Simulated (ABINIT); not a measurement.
Runs of ABINIT 10.8.3 (patched build) on TaN. The structure is cubic, space group Fm-3m (No. 225). The conventional cell has a = 4.423 Å, b = 4.423 Å, c = 4.423 Å, α = 90.00°, β = 90.00°, γ = 90.00°. Ta (site symmetry m-3m) has 6 N at 2.21 Å as nearest neighbours. N (site symmetry m-3m) is surrounded by 6 Ta at 2.21 Å. The cell comes from a database or a generator and needn't be the stable form of this composition.

```tsv
task	level	spin	k mesh	cutoff (eV)	fine-grid cutoff	mesh quality	gap on the mesh (eV)	V0 of scaled cells (Å³/atom)	B0 (GPa)
band structure	BP86	SOC, no magnetisation	10 × 10 × 10	680	1278.94 eV	not flagged	none	-	-
single point	r2SCAN	off	8 × 8 × 8	816	1414.99 eV	not flagged	none	-	-
equation of state	AM05	off	10 × 10 × 10	680	1278.94 eV	not flagged	-	10.43	361
single point	PBE	off	4 × 4 × 4	680	1278.94 eV	coarse	none	-	-
band structure	RPBE	off	10 × 10 × 10	680	1278.94 eV	not flagged	none	-	-
equation of state	PBE	off	10 × 10 × 10	544	1088.46 eV	not flagged	-	10.77	(a)
```

Alike in all rows: potentials or basis JTH PAW PBE v2.0; cell as given; smearing fermi-dirac 0.05 eV.

Task: Estimate the missing entries.

Result: (a) 332.

Caveats: some runs use coarse meshes; the PAW data sets were made with another functional, which shifts forces and pressure a little (some runs); pressures at fixed basis lie under the slope of the energies (some runs); spin-orbit coupling is left out, which moves the levels of the heavy elements (some runs).

A k mesh can miss the band edges, and rows without SOC leave out spin-orbit coupling on Ta.

A gap of «none» marks a metal or a gap under the smearing width.

Wall-clock times with 2 atoms in the input: PBE single point, 8.7 s; RPBE band structure, 51 s; PBE equation of state, 71 s; r2SCAN single point, 83 s; AM05 equation of state, 2.3 min; BP86 band structure with spin-orbit coupling, 5.9 min. They ran on one thread of Arm Neoverse V2. Launch command: `abinit run.abi > log 2>&1`. This isn't a like-for-like benchmark. The hosts were shared with other jobs, which can slow a run.
